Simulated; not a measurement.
Which YAML input does this script hand to the engine? (Python API)

The script, `relax_sio2.py`:
```python
from dataclasses import dataclass

import dft
from ase import Atoms
from ase.data import atomic_numbers
import numpy as np
import spglib


@dataclass
class RunConfig:
    xc: str = "pbe"
    occupations: str = "Fermi-Dirac"
    force_tol: float = 0.05


opts = RunConfig()


def main() -> None:
    atoms = Atoms(
        ["Si", "Si", "Si", "O", "O", "O", "O", "O", "O"],
        scaled_positions=[
            (0.5303, 0.0, 1 / 3),
            (0.0, 0.5303, 2 / 3),
            (0.4697, 0.4697, 0.0),
            (0.1462, 0.4142, 0.881),
            (0.5858, 0.732, 0.214333),
            (0.268, 0.8538, 0.547667),
            (0.4142, 0.1462, 0.119),
            (0.732, 0.5858, 0.785667),
            (0.8538, 0.268, 0.452333),
        ],
        cell=[
            (4.9158, 0.0, 0.0),
            (-2.4579, 4.257208, 0.0),
            (0.0, 0.0, 5.4091),
        ],
        pbc=True,
    )
    atoms.rattle(stdev=0.025, seed=48)
    structure = dft.Crystal.from_ase(atoms)

    base = (
        structure.calculation()
        .functional(opts.xc)
        .kpoints(3, center="gamma")
        .occupations(opts.occupations)
        .relax(force_tolerance=opts.force_tol)
        .band_table()
        .density()
    )
    steps = []


    def follow(event):
        if event["event"] != "relax_step":
            return
        row = event["data"]
        steps.append(row)
        print(f"step {row['step']:3d}  E = {row['lagrangian_ev']:.5f} eV  largest force component = {row['allowed_force_max_ev_ang']:.4f} eV/A")


    res = base.session().plan(threads=1).execute(on_event=follow)
    data = res.report

    first, last = steps[0], steps[-1]
    symbols = [site.symbol for site in res.lattice.sites]
    print(f"energy gained {first['lagrangian_ev'] - last['lagrangian_ev']:.4f} eV in {len(steps) - 1} steps")

    fractions = [site.position_frac for site in res.lattice.sites]
    numbers = [atomic_numbers[s] for s in symbols]
    for tolerance in (1e-3, 1e-2, 1e-1):
        print(f"space group at {tolerance} A:", spglib.get_spacegroup((res.lattice.cell_ang, fractions, numbers), symprec=tolerance))

    print("atom   start x y z (A)              end x y z (A)")
    for symbol, a, b in zip(symbols, first["positions_ang"], last["positions_ang"]):
        print(f"{symbol:3s}", " ".join(f"{v:8.4f}" for v in a), "  ", " ".join(f"{v:8.4f}" for v in b))

    print("%-22s %14.5f eV" % ("F = E - TS", data["free_energy_ev"]))
    print("%-22s %14.5f eV" % ("E", data["internal_energy_ev"]))
    print("%-22s %14.5f eV" % ("Harris-Foulkes", data["harris_foulkes_ev"]))
    print("%-22s %14.5f eV" % ("Fermi level", data["fermi_energy_ev"]))

    fermi = data["fermi_energy_ev"]
    print("levels less the Fermi level (eV) at the first k-points (first spin channel where there are two)")
    for k, levels in list(zip(data["kpoints_frac"], data["eigenvalues_ev"]))[:6]:
        print("k = ({:.3f}, {:.3f}, {:.3f})".format(*k))
        print("   ", " ".join(f"{e - fermi:.3f}" for e in levels))

    rho = res.density()
    total = sum(ch.density_e_per_ang3 for ch in rho.channels[:2]) if len(rho.channels) < 3 else rho.channels[0].density_e_per_ang3
    print("grid", rho.dims, "electrons", round(float(total.mean() * rho.cell_volume_ang3), 4))
    print(f"density range {total.min():.4f} to {total.max():.4f} e/A^3")
    print(np.array2string(total[:: max(rho.dims[0] // 8, 1), :: max(rho.dims[1] // 8, 1), 0], precision=3, suppress_small=True))


if __name__ == "__main__":
    main()
```

Running `python relax_sio2.py` prints:
```text
DeckWarning: basis.ecutwfc = 420 eV, auto-derived from the records' recommended cutoffs: set by Si (normal level)
step   1  E = -5321.66097 eV  largest force component = 3.8340 eV/A
step   2  E = -5321.95171 eV  largest force component = 2.3825 eV/A
step   3  E = -5322.17200 eV  largest force component = 0.0649 eV/A
step   4  E = -5322.17377 eV  largest force component = 0.0134 eV/A
energy gained 0.5128 eV in 3 steps
space group at 0.001 A: P1 (1)
space group at 0.01 A: P3_121 (152)
space group at 0.1 A: P3_121 (152)
atom   start x y z (A)              end x y z (A)
Si    2.5820  -0.0266   1.7871      2.6134   0.0127   1.8016
Si   -1.2769   2.2537   3.6334     -1.3233   2.2867   3.6044
Si    1.1026   2.0171   0.0419      1.1359   1.9985  -0.0016
O    -0.3093   1.8214   4.7404     -0.3480   1.7606   4.7961
O     1.0665   3.0662   1.1502      1.1045   3.1032   1.1923
O    -0.8125   3.6858   2.9773     -0.7897   3.6910   2.9922
O     1.7157   0.6685   0.6160      1.6728   0.5934   0.6078
O     2.1201   2.5353   4.2270      2.1089   2.5268   4.2156
O     3.5479   1.1293   2.4493      3.5618   1.1779   2.4142
F = E - TS                -5322.17377 eV
E                         -5322.17377 eV
Harris-Foulkes            -5322.17377 eV
Fermi level                   5.58912 eV
levels less the Fermi level (eV) at the first k-points (first spin channel where there are two)
k = (0.000, 0.000, 0.000)
    -22.348 -20.840 -20.840 -20.199 -20.198 -20.190 -11.128 -11.124 -8.364 -8.335 -8.139 -8.136 -5.921 -5.917 -5.664 -5.422 -4.429 -4.429 -4.392 -4.064 -4.063 -3.857 -3.322 -3.318 2.808 6.164 6.170 6.745 6.751 7.944 8.462 9.169 9.262
k = (0.000, 0.000, 0.333)
    -22.134 -21.562 -20.310 -20.205 -20.196 -20.181 -12.053 -9.776 -8.738 -8.473 -8.446 -7.669 -5.950 -5.631 -5.570 -5.140 -4.836 -4.707 -4.582 -4.444 -4.215 -3.575 -3.168 -3.167 3.826 5.703 6.117 6.123 7.270 7.401 8.238 8.657 8.749
k = (0.000, 0.333, 0.000)
    -22.046 -21.178 -20.809 -20.270 -20.236 -20.202 -11.244 -10.547 -8.615 -8.375 -8.296 -7.687 -6.140 -5.760 -5.637 -5.239 -5.063 -4.632 -4.520 -4.123 -4.034 -3.829 -3.275 -3.133 4.250 6.174 6.227 6.759 7.187 7.530 7.909 8.723 8.955
k = (0.000, 0.333, 0.333)
    -21.906 -21.435 -20.705 -20.270 -20.232 -20.203 -11.453 -10.047 -9.124 -8.339 -8.000 -7.768 -6.161 -5.937 -5.436 -5.398 -4.989 -4.495 -4.367 -4.154 -3.973 -3.891 -3.475 -3.121 4.818 6.132 6.346 6.861 7.013 7.368 7.511 8.236 8.523
k = (0.000, 0.333, -0.333)
    -21.899 -21.456 -20.673 -20.280 -20.240 -20.204 -11.451 -10.038 -9.132 -8.306 -7.980 -7.854 -6.205 -5.909 -5.469 -5.243 -4.929 -4.607 -4.441 -4.184 -3.979 -3.776 -3.383 -3.241 4.927 5.819 6.327 6.636 7.291 7.389 7.810 8.379 8.731
k = (0.333, 0.000, 0.000)
    -22.046 -21.177 -20.810 -20.272 -20.234 -20.201 -11.244 -10.548 -8.615 -8.376 -8.297 -7.686 -6.139 -5.762 -5.638 -5.239 -5.063 -4.630 -4.519 -4.121 -4.034 -3.829 -3.275 -3.136 4.249 6.172 6.228 6.760 7.191 7.529 7.910 8.720 8.957
grid (36, 36, 40) electrons 48.0
density range 0.0070 to 7.7170 e/A^3
[[0.014 0.04  0.216 0.555 0.305 0.072 0.029 0.021 0.015]
 [0.043 0.049 0.207 1.135 1.435 0.303 0.048 0.02  0.031]
 [0.226 0.226 0.181 0.576 1.309 0.586 0.102 0.031 0.08 ]
 [0.542 1.212 0.626 0.298 0.491 0.467 0.14  0.04  0.09 ]
 [0.28  1.386 1.365 0.53  0.063 0.211 0.224 0.073 0.052]
 [0.067 0.278 0.565 0.462 0.227 0.19  0.331 0.16  0.053]
 [0.029 0.045 0.096 0.133 0.213 0.326 0.28  0.168 0.067]
 [0.021 0.019 0.03  0.039 0.068 0.151 0.166 0.093 0.046]
 [0.015 0.031 0.081 0.095 0.054 0.051 0.065 0.046 0.023]]
```
(Warnings from the package without file and line.)

`input.yaml`:
```yaml
crystal:
  lattice:
    - [4.9158, 0.0, 0.0]
    - [-2.4579, 4.257208, 0.0]
    - [0.0, 0.0, 5.4091]
  atoms:
    - { symbol: Si, position: [0.5221243926977, -0.006244707831286, 0.3303842479228] }
    - { symbol: Si, position: [0.004936690704712, 0.5293756609062, 0.6717217057614] }
    - { symbol: Si, position: [0.4612052311286, 0.4738143926302, 0.007739913442946] }
    - { symbol: O, position: [0.1510024257534, 0.4278462497609, 0.8763795426694] }
    - { symbol: O, position: [0.5770738991841, 0.7202350391286, 0.2126411329744] }
    - { symbol: O, position: [0.26760348154, 0.8657850818482, 0.5504183308727] }
    - { symbol: O, position: [0.4275469880176, 0.1570390498425, 0.1138738926498] }
    - { symbol: O, position: [0.729060209027, 0.5955358988468, 0.7814640817363] }
    - { symbol: O, position: [0.85436631327, 0.2652619896128, 0.4528186691419] }
kpoints:
  mp_grid: { grid: [3, 3, 3], shift: [0.0, 0.0, 0.0] }
hamiltonian:
  xc: pbe
scf:
  occupations: { method: fermi_dirac }
relax:
  f_tol: 0.05
output:
  write_density: true
  eigenvalues: true
```

On the command line:
```console
$ dft run input.yaml --threads 1 --pin off --max-ram 3072MiB --backend cpu --events-out ev --progress --plain --runs-dir out
Engine: dft, aarch64-unknown-linux-gnu
Pseudopotentials: kind: paw
Pseudopotential: Si, paw, valence charge 4, recommended cutoff 420 eV (normal), Si.paw
Pseudopotential: O, paw, valence charge 6, recommended cutoff 420 eV (normal), O.paw
Functional definition: PBE
  parameter kappa = 0.804
  parameter beta = 0.06672455060314922
  exchange = pbe_x(kappa = kappa, mu = beta*pi^2/3)
  correlation = pbe_c(beta = beta)
Crystal: 9 atoms, lattice volume = 113.199 Å³
Basis set: ecut = 420 eV, 2209 PW (Γ), exchange–correlation on 72×72×80 points (8 copies of the dense FFT grid, shifted against one another)
Bands: 33, of which v1, the nominal top of the filled ones, is band 24 counted from 1 (23 counted from 0)
Symmetry: 1 space group operations
Space group: P1 (ITA 1), of the structure as read, at distance tolerance 4.8e-5 Å
k-points: 14 of 27 (time reversal used)
Non-local potential: Si, projectors of the file, l = 0: 2, l = 1: 2, l = 2: 2
Non-local potential: O, projectors of the file, l = 0: 2, l = 1: 2, l = 2: 1
PAW form: soft (Blöchl's): semilocal exchange-correlation on the pseudo side does not see the compensation charge
PAW one-centre angular grid: Si, 110 points (default); XC on 64 Gauss nodes
PAW one-centre angular grid: O, 110 points (default); XC on 64 Gauss nodes
Initial density: superposition of atomic densities (neutral atoms: chi_scale 0, normalization atom), corrected by the library's trained network
Initial wavefunctions: pseudopotential atomic-orbital guess
Functional: x = pbe(κ = 0.804, μ = 0.2195149727645171), c = pbe(β = 0.06672455060314922)
SCF iter   1: F=—  HF=-5321.658465 eV  |F-HF|=—  |Δ(HF+E_count)|=         —  Δρ=1.43e-3  dr2=1.33e-3  ethr=1.77e-3  ⟨swp⟩=6.6  Hψ=2561  notcnv=0  defer=3
preconditioner: auto → Resta (q_TF=auto, 2.365 Å⁻¹)  ε∞=3.0  [insulator: Δε(μ)=5.812 eV  Ē_g=16.977 eV  σ=0.100 eV  W_gap=1.00  n_scr=22 (ndim 8)  ℏωp=24.2 eV  f_vac=0.114  D(μ)=0.00/eV (n_scr^D=0)  ε∞_Penn≈3.0]
SCF iter   2: F=—  HF=-5321.660386 eV  |F-HF|=—  |Δ(HF+E_count)|=   1.92e-3  Δρ=6.70e-4  dr2=2.08e-4  ethr=2.78e-6  ⟨swp⟩=2.1  Hψ=855  notcnv=0  defer=4
SCF iter   3: F=—  HF=-5321.660839 eV  |F-HF|=—  |Δ(HF+E_count)|=   4.53e-4  Δρ=2.84e-4  dr2=5.00e-5  ethr=4.34e-7  ⟨swp⟩=2.1  Hψ=675  notcnv=0  defer=4
SCF iter   4: F=—  HF=-5321.660966 eV  |F-HF|=—  |Δ(HF+E_count)|=   1.27e-4  Δρ=4.65e-5  dr2=2.40e-6  ethr=1.04e-7  ⟨swp⟩=8.4  Hψ=2270  notcnv=0
iter 5 did not close the SCF: its close was put off for the readings that it lacked (scf_convergence_deferred on its scf_iter line)
SCF iter   5: F=-5321.660969 eV  HF=-5321.660969 eV  |F-HF|=3.10e-7  |Δ(HF+E_count)|=   2.94e-6  Δρ=1.43e-5  dr2=2.48e-7  ethr=5.00e-9  ⟨swp⟩=2.0  Hψ=672  notcnv=0
SCF iter   6: F=-5321.660969 eV  HF=-5321.660969 eV  |F-HF|=5.97e-8  |Δ(HF+E_count)|=   3.94e-7  Δρ=1.15e-5  dr2=1.07e-7  ethr=5.17e-10  ⟨swp⟩=2.8  Hψ=1486  notcnv=0
SCF 1 converged in 6 iterations: F = -5321.660969 eV  dr2 = 1.07e-7
  greatest PAW one-centre occupation: 0.868 electrons in one spin orbital (limit 2), on the O atom at site 4 (counted from 0), in its partial waves of l = 0
relax step   1: F+E_penalty+E_count = -5321.66096907 eV  Δ(F+E_penalty+E_count) = +0.000e0 eV  max|allowed force component| = 3.834e0 eV/Å  Δτ_max = 0.0000 Å  (6 SCF iters, dr2 threshold 6.25e-5 eV, accepted)
Initial density: handed on by an earlier stage of this run
Initial wavefunctions: those handed on with the density
iter 1 solved again at ethr=5.46e-5 eV; its pass at ethr=3.10e-3 eV (dr2=2.62e-2 eV) is discarded
SCF iter   1: F=—  HF=-5321.960971 eV  |F-HF|=—  |Δ(HF+E_count)|=         —  Δρ=5.69e-3  dr2=2.66e-2  ethr=5.46e-5  ⟨swp⟩=1.0  Hψ=1677  notcnv=0  defer=43
preconditioner: auto → Resta (q_TF=auto, 2.365 Å⁻¹)  ε∞=3.0  [insulator: Δε(μ)=5.875 eV  Ē_g=16.951 eV  σ=0.100 eV  W_gap=1.00  n_scr=22 (ndim 8)  ℏωp=24.2 eV  f_vac=0.111  D(μ)=0.00/eV (n_scr^D=0)  ε∞_Penn≈3.0]
SCF iter   2: F=—  HF=-5321.953180 eV  |F-HF|=—  |Δ(HF+E_count)|=   7.79e-3  Δρ=2.31e-3  dr2=5.16e-3  ethr=5.46e-5  ⟨swp⟩=2.5  Hψ=731  notcnv=0  defer=43
SCF iter   3: F=—  HF=-5321.951801 eV  |F-HF|=—  |Δ(HF+E_count)|=   1.38e-3  Δρ=9.88e-4  dr2=7.76e-4  ethr=1.07e-5  ⟨swp⟩=2.0  Hψ=668  notcnv=0  defer=43
SCF iter   4: F=—  HF=-5321.951697 eV  |F-HF|=—  |Δ(HF+E_count)|=   1.04e-4  Δρ=2.36e-4  dr2=7.93e-5  ethr=1.62e-6  ⟨swp⟩=2.0  Hψ=666  notcnv=0  defer=43
SCF iter   5: F=-5321.951714 eV  HF=-5321.951716 eV  |F-HF|=2.92e-6  |Δ(HF+E_count)|=   1.91e-5  Δρ=9.82e-5  dr2=7.91e-6  ethr=1.65e-7  ⟨swp⟩=12.8  Hψ=2441  notcnv=0
SCF 2 converged in 5 iterations: F = -5321.951714 eV  dr2 = 7.91e-6
  greatest PAW one-centre occupation: 0.865 electrons in one spin orbital (limit 2), on the O atom at site 4 (counted from 0), in its partial waves of l = 0
relax step   2: F+E_penalty+E_count = -5321.95171350 eV  Δ(F+E_penalty+E_count) = -2.907e-1 eV  max|allowed force component| = 2.382e0 eV/Å  Δτ_max = 0.0257 Å  (5 SCF iters, dr2 threshold 1.00e-4 eV, accepted)
iter 1 solved again at ethr=2.54e-4 eV; its pass at ethr=3.10e-3 eV (dr2=1.22e-1 eV) is discarded
SCF iter   1: F=—  HF=-5322.219289 eV  |F-HF|=—  |Δ(HF+E_count)|=         —  Δρ=1.22e-2  dr2=1.22e-1  ethr=2.54e-4  ⟨swp⟩=1.0  Hψ=2000  notcnv=0  defer=43
preconditioner: auto → Resta (q_TF=auto, 2.365 Å⁻¹)  ε∞=3.1  [insulator: Δε(μ)=5.803 eV  Ē_g=16.767 eV  σ=0.100 eV  W_gap=1.00  n_scr=22 (ndim 8)  ℏωp=24.2 eV  f_vac=0.102  D(μ)=0.00/eV (n_scr^D=0)  ε∞_Penn≈3.1]
SCF iter   2: F=—  HF=-5322.181113 eV  |F-HF|=—  |Δ(HF+E_count)|=   3.82e-2  Δρ=5.26e-3  dr2=2.75e-2  ethr=2.54e-4  ⟨swp⟩=2.9  Hψ=768  notcnv=0  defer=43
SCF iter   3: F=—  HF=-5322.172635 eV  |F-HF|=—  |Δ(HF+E_count)|=   8.48e-3  Δρ=2.16e-3  dr2=3.59e-3  ethr=5.73e-5  ⟨swp⟩=2.3  Hψ=679  notcnv=0  defer=43
SCF iter   4: F=—  HF=-5322.171927 eV  |F-HF|=—  |Δ(HF+E_count)|=   7.07e-4  Δρ=5.08e-4  dr2=2.93e-4  ethr=7.49e-6  ⟨swp⟩=2.0  Hψ=695  notcnv=0  defer=43
SCF iter   5: F=—  HF=-5322.171995 eV  |F-HF|=—  |Δ(HF+E_count)|=   6.72e-5  Δρ=2.06e-4  dr2=3.43e-5  ethr=2.08e-7  ⟨swp⟩=11.5  Hψ=2753  notcnv=0
SCF iter   6: F=-5322.171998 eV  HF=-5322.171996 eV  |F-HF|=2.23e-6  |Δ(HF+E_count)|=   1.00e-6  Δρ=6.03e-5  dr2=3.32e-6  ethr=7.16e-8  ⟨swp⟩=6.4  Hψ=1939  notcnv=0
SCF 3 converged in 6 iterations: F = -5322.171998 eV  dr2 = 3.32e-6
  greatest PAW one-centre occupation: 0.862 electrons in one spin orbital (limit 2), on the O atom at site 4 (counted from 0), in its partial waves of l = 0
relax step   3: F+E_penalty+E_count = -5322.17199788 eV  Δ(F+E_penalty+E_count) = -2.203e-1 eV  max|allowed force component| = 6.487e-2 eV/Å  Δτ_max = 0.0851 Å  (6 SCF iters, dr2 threshold 1.00e-4 eV, accepted)
SCF iter   1: F=—  HF=-5322.175338 eV  |F-HF|=—  |Δ(HF+E_count)|=         —  Δρ=2.35e-3  dr2=4.40e-3  ethr=1.48e-4  ⟨swp⟩=2.5  Hψ=1103  notcnv=0  defer=43
preconditioner: auto → Resta (q_TF=auto, 2.365 Å⁻¹)  ε∞=3.1  [insulator: Δε(μ)=5.854 eV  Ē_g=16.829 eV  σ=0.100 eV  W_gap=1.00  n_scr=22 (ndim 8)  ℏωp=24.2 eV  f_vac=0.102  D(μ)=0.00/eV (n_scr^D=0)  ε∞_Penn≈3.1]
SCF iter   2: F=—  HF=-5322.174147 eV  |F-HF|=—  |Δ(HF+E_count)|=   1.19e-3  Δρ=1.18e-3  dr2=1.18e-3  ethr=9.16e-6  ⟨swp⟩=1.9  Hψ=848  notcnv=0  defer=43
SCF iter   3: F=—  HF=-5322.173813 eV  |F-HF|=—  |Δ(HF+E_count)|=   3.34e-4  Δρ=4.09e-4  dr2=1.23e-4  ethr=2.46e-6  ⟨swp⟩=2.0  Hψ=666  notcnv=0  defer=43
SCF iter   4: F=—  HF=-5322.173783 eV  |F-HF|=—  |Δ(HF+E_count)|=   3.04e-5  Δρ=9.90e-5  dr2=6.26e-6  ethr=2.56e-7  ⟨swp⟩=2.0  Hψ=682  notcnv=0  defer=43
SCF iter   5: F=—  HF=-5322.173770 eV  |F-HF|=—  |Δ(HF+E_count)|=   1.29e-5  Δρ=3.31e-5  dr2=9.42e-7  ethr=1.30e-8  ⟨swp⟩=2.9  Hψ=817  notcnv=0  defer=43
SCF iter   6: F=—  HF=-5322.173770 eV  |F-HF|=—  |Δ(HF+E_count)|=   7.98e-8  Δρ=1.16e-5  dr2=1.17e-7  ethr=1.96e-9  ⟨swp⟩=2.0  Hψ=669  notcnv=0  defer=43
SCF iter   7: F=-5322.173770 eV  HF=-5322.173770 eV  |F-HF|=9.17e-10  |Δ(HF+E_count)|=   8.16e-8  Δρ=3.62e-6  dr2=1.13e-8  ethr=2.08e-10  ⟨swp⟩=11.4  Hψ=2200  notcnv=0
SCF 4 converged in 7 iterations: F = -5322.173770 eV  dr2 = 1.13e-8
  greatest PAW one-centre occupation: 0.862 electrons in one spin orbital (limit 2), on the O atom at site 7 (counted from 0), in its partial waves of l = 0
relax step   4: F+E_penalty+E_count = -5322.17377016 eV  Δ(F+E_penalty+E_count) = -1.772e-3 eV  max|allowed force component| = 1.343e-2 eV/Å  Δτ_max = 0.0243 Å  (7 SCF iters, accepted)
SCF converged after 7 iterations
Free energy (F): -5322.173770 eV
Harris-Foulkes:  -5322.173770 eV  (|F-HF|=9.17e-10)
Internal energy: -5322.173770 eV  (E = F + TS)
E sigma→0 (E₀):  -5322.173770 eV
Fermi energy:    5.589120 eV
--- Per-component energies (eV) ---
  E_band       = -201.487542
  E_kinetic    = 1206.150556
  E_local      = -2907.090660  (includes V_loc(G=0)·N_el)
  E_nonlocal   = 360.059149
  E_hartree    = 1039.926451
  E_xc         = -612.663454
  E_vxc        = -711.137230  (∫ρ·V_xc dr)
  E_paw        = -2493.325354  (= ΣΔE_a)
  E_vpaw       = -229.336395  (= ΣTr[D̂ρ^β])
  E_aug_tail   = 0.015542  (compensation charges beyond the density's cutoff)
  E_ewald      = -1915.246000
  E_smearing   = -0.000000  (= −TS)
  E_closure    = 0.000000  (closes the sum)
  Σ components = -5322.173770   (vs F -5322.173770, Δ=0.00e0)
--- Forces (eV/Å), atoms counted from 1 ---
  atom   1  Si     0.00705057     0.00468402    -0.00433096
  atom   2  Si     0.00656697    -0.00826537     0.00363956
  atom   3  Si    -0.00554790    -0.01292031     0.00552919
  atom   4  O     -0.01342948    -0.00281533     0.00207593
  atom   5  O      0.00564202    -0.00065234     0.00205430
  atom   6  O      0.00171751     0.00745927     0.00092882
  atom   7  O     -0.00555783    -0.00040676    -0.00782742
  atom   8  O     -0.00480472     0.00218233     0.00053085
  atom   9  O      0.00836478     0.01071868    -0.00259838
  max |Σ_I F_I| component: 1.58e-5 eV/Å
--- Band table (eV; the first three rows and the last of 14) ---
  k-point 0: bands = ["-16.7585", "-15.2512", "-15.2509", "-14.6100", "-14.6087", "-14.6007", "-5.5387", "-5.5349", "-2.7745", "-2.7458", "-2.5497", "-2.5472", "-0.3319", "-0.3282", "-0.0752", "0.1676", "1.1599", "1.1603", "1.1967", "1.5255", "1.5259", "1.7323", "2.2673", "2.2710", "8.3972", "11.7533", "11.7595", "12.3338", "12.3404", "13.5334", "14.0513", "14.7581", "14.8510"]
  k-point 1: bands = ["-16.5450", "-15.9730", "-14.7204", "-14.6161", "-14.6070", "-14.5917", "-6.4641", "-4.1866", "-3.1489", "-2.8837", "-2.8565", "-2.0799", "-0.3607", "-0.0416", "0.0190", "0.4492", "0.7527", "0.8821", "1.0074", "1.1455", "1.3745", "2.0137", "2.4213", "2.4218", "9.4149", "11.2918", "11.7060", "11.7126", "12.8592", "12.9900", "13.8270", "14.2459", "14.3377"]
  k-point 2: bands = ["-16.4573", "-15.5887", "-15.2196", "-14.6812", "-14.6464", "-14.6127", "-5.6553", "-4.9581", "-3.0261", "-2.7860", "-2.7071", "-2.0978", "-0.5504", "-0.1709", "-0.0475", "0.3500", "0.5264", "0.9573", "1.0689", "1.4665", "1.5549", "1.7599", "2.3137", "2.4559", "9.8390", "11.7627", "11.8166", "12.3481", "12.7760", "13.1196", "13.4977", "14.3118", "14.5438"]
  k-point 13: bands = ["-16.3101", "-15.8669", "-15.0825", "-14.6914", "-14.6509", "-14.6158", "-5.8621", "-4.4493", "-3.5419", "-2.7174", "-2.3916", "-2.2638", "-0.6164", "-0.3199", "0.1215", "0.3466", "0.6590", "0.9811", "1.1484", "1.4057", "1.6104", "1.8126", "2.2051", "2.3487", "10.5167", "11.4082", "11.9152", "12.2237", "12.8781", "12.9795", "13.3984", "13.9694", "14.3202"]
--- Relaxed structure (4 steps of the walk, 4 accepted, 0 SCFs on fresh bases) ---
  F+E_penalty+E_count = -5322.17377016 eV   max|allowed force component| = 1.343e-2 eV/Å
  atoms:
    - { symbol: Si, position: [0.5331303129857423, 0.002989485117218397, 0.3330653908238109] }
    - { symbol: Si, position: [-0.0006326747335348437, 0.5371257112808427, 0.6663674758021302] }
    - { symbol: Si, position: [0.4657897562795222, 0.46943042473447466, -0.0003019181077825804] }
    - { symbol: O, position: [0.13598651851806737, 0.41356696826275247, 0.8866655612933987] }
    - { symbol: O, position: [0.5891571815677689, 0.7289371711099257, 0.22042930915200112] }
    - { symbol: O, position: [0.27284924370474817, 0.8670067144267496, 0.5531828576309722] }
    - { symbol: O, position: [0.40997537340723933, 0.13938796593505628, 0.11236809611394065] }
    - { symbol: O, position: [0.72576990085027, 0.593530329884339, 0.7793493615677611] }
    - { symbol: O, position: [0.8628940187432885, 0.27667388399355575, 0.4463153828954141] }
```

Total energies depend on the potentials; only differences at equal settings carry meaning. A total without «per atom» is that of the cell as typed. The zero of the levels is a convention of the potentials, so an absolute Fermi energy is no work function. Energies along a relaxation are free energies. A last row that repeats the one before re-solves the same geometry more tightly. In a crystal with a gap the Fermi level's place inside it depends on smearing and mesh. The fields are valence quantities on the plane-wave grid; their values near the nuclei depend on the potentials. The structure is a deposited one; some such entries were measured under pressure or heat, so a shift against it needn't be the functional's error alone. Gaps and levels are Kohn-Sham values on a finite set of k-points. Finished in 25 s on 1 thread of Arm Neoverse V1 (shared host), peak memory 0.41 GiB.
